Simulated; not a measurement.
A plane-wave DFT run (scalar-relativistic PAW potentials unless the input names others): input and command.

```yaml
crystal:
  lattice:
    - [2.7109104385, 0.0, 0.0]
    - [-1.3554552193, 2.3477173071, 0.0]
    - [0.0, 0.0, 8.8428149578]
  atoms:
    - { symbol: Rh, position: [0.0, 0.0, 0.0] }
    - { symbol: Rh, position: [0.3333333333, 0.6666666667, 0.25] }
    - { symbol: Rh, position: [0.0, 0.0, 0.5] }
    - { symbol: Rh, position: [0.6666666667, 0.3333333333, 0.75] }
basis:
  ecutwfc: "14.7 Ry"
kpoints:
  mp_grid: { grid: [18, 18, 6], shift: [0.5, 0.5, 0.5] }
hamiltonian:
  xc: pbe
scf:
  occupations: { method: gaussian, width: 0.1 }
  algorithm: density_mixing
output:
  forces: true
  eigenvalues: true
  stress: true
```

```bash
dft run input.yaml --threads 1 --pin off --max-ram 2560MiB --backend cpu --events-out ev --progress --plain --runs-dir out
```

Abridged log:
```
Warning: basis.ecutwfc = 200.00368890 eV is below the records' recommended 420 eV, and the density's cutoff is lower with it unless basis.ecutrho_ratio is high enough to keep the records' density cutoff: compare with a run at a higher cutoff
Warning: crystal.symmetry: narrowed to the stabiliser of the k-point mesh — unitary ops 24 → 8; excluded 16 operations that carry a point of the 18×18×6 mesh (shift [0.5, 0.5, 0.5]) off the mesh (the run samples exactly the mesh kpoints.mp_grid names, as under crystal.symmetry.detect: false, and its converged state has the mesh's symmetry, not the crystal's; ε∞, the Born charges and the force constants of a linear response (`dielectric:` by the response, `phonons.method: dfpt`) are averaged over those of the crystal's operations that the state keeps within a tolerance, where `mesh_tensors`, `u ...
Basis set: ecut = 200.00368890 eV, 363 PW (Γ), exchange–correlation on 30×30×90 points (8 copies of the dense FFT grid, shifted against one another)
Bands: 41, of which v1, the nominal top of the filled ones, is band 34 counted from 1 (33 counted from 0)
Symmetry: 8 space group operations
k-points: 270 of 1944
SCF iter   1: F=—  HF=-25571.647642 eV  |F-HF|=—  |Δ(HF+E_count)|=         —  Δρ=1.87e-1  dr2=1.00e1  ethr=1.77e-3  ⟨swp⟩=5.0  Hψ=32902  notcnv=0
SCF iter   2: F=—  HF=-25568.565095 eV  |F-HF|=—  |Δ(HF+E_count)|=    3.08e0  Δρ=9.14e-2  dr2=1.99e0  ethr=1.77e-3  ⟨swp⟩=2.0  Hψ=23015  notcnv=0  defer=205
SCF iter   3: F=—  HF=-25567.791829 eV  |F-HF|=—  |Δ(HF+E_count)|=   7.73e-1  Δρ=1.34e-2  dr2=6.01e-2  ethr=1.77e-3  ⟨swp⟩=2.0  Hψ=21730  notcnv=0  defer=205
SCF iter   4: F=—  HF=-25567.790144 eV  |F-HF|=—  |Δ(HF+E_count)|=   1.69e-3  Δρ=2.14e-3  dr2=1.20e-3  ethr=8.84e-5  ⟨swp⟩=2.0  Hψ=15447  notcnv=0  defer=169
SCF iter   5: F=—  HF=-25567.790232 eV  |F-HF|=—  |Δ(HF+E_count)|=   8.85e-5  Δρ=3.30e-4  dr2=3.02e-5  ethr=1.76e-6  ⟨swp⟩=1.1  Hψ=10931  notcnv=0  defer=169
SCF iter   6: F=—  HF=-25567.790172 eV  |F-HF|=—  |Δ(HF+E_count)|=   6.10e-5  Δρ=7.56e-5  dr2=2.13e-6  ethr=4.44e-8  ⟨swp⟩=1.0  Hψ=10912  notcnv=0  defer=169
SCF iter   7: F=—  HF=-25567.790172 eV  |F-HF|=—  |Δ(HF+E_count)|=   4.74e-7  Δρ=1.91e-5  dr2=1.63e-7  ethr=3.14e-9  ⟨swp⟩=1.2  Hψ=11636  notcnv=0  defer=169
SCF iter   8: F=-25567.790172 eV  HF=-25567.790172 eV  |F-HF|=5.57e-10  |Δ(HF+E_count)|=   7.37e-9  Δρ=5.71e-6  dr2=6.40e-9  ethr=1.47e-10  ⟨swp⟩=6.3  Hψ=32880  notcnv=0
SCF 1 converged in 8 iterations: F = -25567.790172 eV  dr2 = 6.40e-9
SCF converged after 8 iterations
Free energy (F): -25567.790172 eV
Harris-Foulkes:  -25567.790172 eV  (|F-HF|=5.57e-10)
Internal energy: -25567.753168 eV  (E = F + TS)
E sigma→0 (E₀):  -25567.771670 eV
Entropy (-TS):   -0.037004 eV (-9.251 meV/atom)
Fermi energy:    21.608696 eV
--- Forces (eV/Å), atoms counted from 1 ---
  atom   1  Rh     0.00000000     0.00000000     0.00000000
  atom   2  Rh     0.00062343    -0.00035994     0.00000000
  atom   3  Rh     0.00000000     0.00000000     0.00000000
  atom   4  Rh    -0.00062343     0.00035994     0.00000000
--- Stress (GPa, compression-positive) ---
       -7.519925      -0.187419       0.000000
       -0.187419      -7.736339       0.000000
        0.000000       0.000000      -5.330123
  P = ⅓ Tr σ = -6.8621 GPa (-68.621 kbar)
```

Apart from outputs, empty bands and the relaxation, which only the reference makes, the input differs from a reference run on usual settings in kpoints.mp_grid.shift: not typed → [0.5, 0.5, 0.5]; scf.algorithm: not typed → "density_mixing"; basis.ecutwfc: 420 → "14.7 Ry". The reference, at the same geometry, ended its own course with pressure 0.00 GPa, largest force 0.000 eV/Å, no gap on the mesh. This run converged in 8 SCF iterations with an energy at zero smearing 10.9 eV/atom above the reference's, pressure -6.86 GPa, largest force 0.001 eV/Å, no gap on the mesh. Its cutoff is looser than usual, and the result moved.

It took 9 s on 1 thread of Arm Neoverse V2, on a shared host, peak memory 0.41 GiB.